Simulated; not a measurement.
**SiC: random displacements**

The task, for SiC: see what random moves of the atoms cost.

Program: an electronic-structure code. Level of theory: DFT PBE, scalar-relativistic, plane waves, PAW. These are calculated values, not measurements.

## Step 1: Starting point

Symmetry: P6_3mc, No. 186, hexagonal system. The conventional cell has a = 3.076 Å, b = 3.076 Å, c = 5.048 Å, α = 90.00°, β = 90.00°, γ = 120.00°. Si (site symmetry 3m) is surrounded by 4 C at 1.87 to 1.94 Å. C (site symmetry 3m) has 4 Si at 1.87 to 1.94 Å as nearest neighbours.

Structure file:

```xyz
4
Lattice="3.0760 0.0000 0.0000 -1.5380 2.6639 0.0000 0.0000 0.0000 5.0480" Properties=species:S:1:pos:R:3 pbc="T T T"
Si    0.0000    1.7759    0.0000
Si    1.5380    0.8880    2.5240
C     0.0000    1.7759    1.9435
C     1.5380    0.8880    4.4675
```

No relaxation comes first: the listed cell is the starting point.

## Step 2: Zero of energy

Reference values: F = -1774.2564 eV; pressure 3.70 GPa; largest force 0.745 eV/Å; gap on the mesh 2.32 eV. It was computed beforehand with the settings of the runs below.

## Step 3: Next: random displacements

All atoms are moved at random with no net shift, in some cells together with a random strain.

## Step 4: rms move = 0.239 Å

input.yaml

```yaml
crystal:
  lattice:
    - [3.0759360088, -0.0517979886, 0.2343934894]
    - [-1.5828263784, 2.6173513498, -0.2382626866]
    - [0.3846615813, -0.2294164852, 4.9650022738]
  atoms:
    - { symbol: Si, position: [0.2229514651, 0.6656810371, 0.0063122118] }
    - { symbol: Si, position: [0.672189872, 0.3021194969, 0.5143712688] }
    - { symbol: C, position: [0.3795734443, 0.7296328375, 0.3678625573] }
    - { symbol: C, position: [0.7252852186, 0.3025666285, 0.8814539621] }
basis:
  ecutwfc: 420
kpoints:
  mp_grid: { grid: [6, 6, 4] }
hamiltonian:
  xc: pbe
scf:
  occupations: { method: gaussian, width: 0.05 }
output:
  forces: true
  stress: true
  eigenvalues: true
```

On the command line:

```console
> dft run input.yaml --threads 1 --pin off --max-ram 2560MiB --backend cpu --events-out ev --progress --plain --runs-dir out
```

## Step 5: At rms move = 0.344 Å

input.yaml

```yaml
crystal:
  lattice:
    - [3.1368137438, 0.0565434332, 0.07882269]
    - [-1.5194388223, 2.5080007955, -0.0255959993]
    - [0.1293553873, 0.0261796836, 5.1557588441]
  atoms:
    - { symbol: Si, position: [0.3769045864, 0.6925704134, 0.0203075807] }
    - { symbol: Si, position: [0.6082471588, 0.3598038388, 0.5825928882] }
    - { symbol: C, position: [0.2941996439, 0.6381952581, 0.3581315969] }
    - { symbol: C, position: [0.7206486109, 0.3094304898, 0.8089679343] }
basis:
  ecutwfc: 420
kpoints:
  mp_grid: { grid: [6, 6, 4] }
hamiltonian:
  xc: pbe
scf:
  occupations: { method: gaussian, width: 0.05 }
output:
  forces: true
  stress: true
  eigenvalues: true
```

## Step 6: Point rms move = 0.111 Å

input.yaml

```yaml
crystal:
  lattice:
    - [3.0667647264, 0.0343784294, -0.018375361]
    - [-1.50360977, 2.6607965026, 0.0448864632]
    - [-0.0301556816, 0.0676481685, 5.0760348588]
  atoms:
    - { symbol: Si, position: [0.334296201, 0.6952076495, 0.0166284691] }
    - { symbol: Si, position: [0.6588694689, 0.290077058, 0.4834025545] }
    - { symbol: C, position: [0.3124880253, 0.6656127819, 0.3933216382] }
    - { symbol: C, position: [0.6943463048, 0.3491025106, 0.8766473381] }
basis:
  ecutwfc: 420
kpoints:
  mp_grid: { grid: [6, 6, 4] }
hamiltonian:
  xc: pbe
scf:
  occupations: { method: gaussian, width: 0.05 }
output:
  forces: true
  stress: true
  eigenvalues: true
```

## Step 7: rms move = 0.057 Å

input.yaml

```yaml
crystal:
  lattice:
    - [3.0208749218, -0.093569406, 0.0605128899]
    - [-1.5914709435, 2.7298085131, -0.094910011]
    - [0.0993072972, -0.1225166521, 5.1251360668]
  atoms:
    - { symbol: Si, position: [0.3349132519, 0.6867596079, 0.0016364465] }
    - { symbol: Si, position: [0.6721995331, 0.3355122625, 0.5087899275] }
    - { symbol: C, position: [0.337210728, 0.6713643233, 0.3776109007] }
    - { symbol: C, position: [0.655676487, 0.3063638063, 0.8819627253] }
basis:
  ecutwfc: 420
kpoints:
  mp_grid: { grid: [6, 6, 4] }
hamiltonian:
  xc: pbe
scf:
  occupations: { method: gaussian, width: 0.05 }
output:
  forces: true
  stress: true
  eigenvalues: true
```

## Step 8: Point rms move = 0.274 Å

input.yaml

```yaml
crystal:
  lattice:
    - [3.1410649762, 0.0177024458, -0.0766978581]
    - [-1.5552017203, 2.5534116955, -0.1037758663]
    - [-0.1258683399, -0.2693224081, 5.2718387127]
  atoms:
    - { symbol: Si, position: [0.2859118264, 0.6376547522, -0.0286381197] }
    - { symbol: Si, position: [0.764574837, 0.3573076794, 0.4951376927] }
    - { symbol: C, position: [0.3916290186, 0.7580529438, 0.3824099908] }
    - { symbol: C, position: [0.557884318, 0.2469846246, 0.9210904362] }
basis:
  ecutwfc: 420
kpoints:
  mp_grid: { grid: [6, 6, 4] }
hamiltonian:
  xc: pbe
scf:
  occupations: { method: gaussian, width: 0.05 }
output:
  forces: true
  stress: true
  eigenvalues: true
```

(Steps that only read results are left out.)

What does the calculation give?

The runs gave:

| quantity | value |
| --- | --- |
| costliest cell | 2832.0 meV/atom at an rms move of 0.344 Å |

**Reading.** Cutoff, mesh or smearing here differ from converged choices, so read the numbers with care. The cost runs from 81.8 to 2832.0 meV/atom. Energy over the square of the rms move lies between 11.5 and 25.5 eV/Å² per atom; a harmonic solid under isotropic random moves would keep it roughly constant, while strain and close contacts change it. The gap on the mesh, 2.32 eV at the start, reads zero at rms move = 0.344. Where forces pass 15 eV/Å atoms stand far too close, the PAW spheres overlap strongly and those numbers are rough.

**Sources of the measured values.**

The hexagonal space group P6₃mc covers several stackings of SiC, so each value below belongs to the polytype named.

For 6H at 292 K, polarised infrared reflectance puts the E1(TO) mode at 797.5 cm⁻¹ and the LO mode for E ⊥ c at a wavelength of 10.26 µm [2]. The TO value is a one-oscillator fit to a gray crystal, with reflectance scaled to a 97% maximum; the colour is linked to impurities that should not affect the main band [2].

For E ∥ c, A1(TO) is fitted at 787.8 cm⁻¹; its position is hard to constrain but clearly below that for E ⊥ c [2]. The corresponding A1(LO) is 966.9 cm⁻¹ with one oscillator and 968.9 cm⁻¹ with four [2]. Compiled 6H dielectric constants along c are 10.03 (static) and 6.70 (high-frequency) [3]. Their ratio, about 1.5, matches the squared LO/TO frequency ratio; this is a consistency check rather than independent support, since static constants of SiC are commonly derived from phonon frequencies by this very relation.

The four-oscillator fit adds weak features at 836.0 (broad), 883.7 and 888.5 cm⁻¹; the source suggests that impurities are connected with the strength of the folded modes [2]. A synthetic moissanite gem shows a further weak mode at 970.0 cm⁻¹ for E ⊥ c, which the source finds consistent with zone folding [2].

Hard X-ray photoemission from n-type 4H wafers, through about 10 nm of annealed SiO₂ on the Si face, gives C 1s at 282.7 eV, alike for four annealing atmospheres [6]. For the N₂-annealed sample, Si 1s lies at 1840.5 ± 0.1 eV, and Si 2s at 151.8 and 151.9 ± 0.1 eV with 6 and 4 keV photons [6]. These energies depend on the Fermi level, so splittings compare better with theory than absolute positions.

Compiled 6H bond lengths are 1.886 Å (three bonds) and 1.894 Å (along the stacking axis) [7]. Compiled cyclotron-resonance masses for 6H are 0.66 ± 0.02 (perpendicular) and 1.85 ± 0.03 m₀ (parallel) for holes, and 0.48 ± 0.02 m₀ for electrons (perpendicular) [8].

The compiled 6H indirect gap, 3.02 eV, is labelled room temperature [4] but matches the known low-temperature excitonic gap. Zero-point motion and exciton binding both place such an edge below a static quasiparticle gap.

Raman lines of a natural 6H grain from siliceous breccia include A1(LO) at 963.0 ± 0.3 cm⁻¹, below both infrared results, and E2(TO) at 762.0 and 783.0 ± 0.3 cm⁻¹ [1]. The E2 lines are unusual, lying some 5 cm⁻¹ below their customary positions.

Several compiled values are doubtful. The 4H c axis of 10.053 Å [3] is roughly 0.3% short. The 6H expansion along a, 4.3 × 10⁻⁶ /K [5], is too high for room temperature, where about 3 × 10⁻⁶ /K is usual. The 4H exciton binding energy of 35 meV [9] compares with a usual 20 meV. The 6H "optical phonon energy" of 0.104 eV [10] falls between the zone-centre TO and LO energies and represents neither.

Sources

[1] "Insight into the structural, elastic and electronic properties of a new orthorhombic 6O-SiC polytype" (2020, doi:10.1038/s41598-020-64415-4)
[2] "Optical properties of silicon carbide for astrophysical applications I. New laboratory infrared reflectance spectra and optical constants" (2008, arXiv:0803.1210)
[3] a printed reference work, on basic parameters of silicon carbide polytypes
[4] a printed reference work, on semiconductor band gaps, excitons and lattice parameters
[5] a printed reference work, on material properties of III-nitride semiconductors and SiC
[6] "Effects of nitridation on SiC/SiO$_2$ structures studied by hard X-ray photoelectron spectroscopy" (2019, arXiv:1912.06592)
[7] a printed reference work, on structural, mechanical and thermal properties of silicon carbide polytypes
[8] a printed reference work, on effective masses and transport in group IV semiconductors
[9] a printed reference work, on zinc oxide ultraviolet photodetectors and wide-gap semiconductors
[10] a printed reference work, on MESFET devices and semiconductor material properties

Run times: 6 of the runs behind this (PBE single point; inputs of 4 atoms) needed 1.7 to 4 s of wall time each (median 3.7 s), on one thread of Arm Neoverse V2. The hosts were shared with other jobs. The program was a development build.
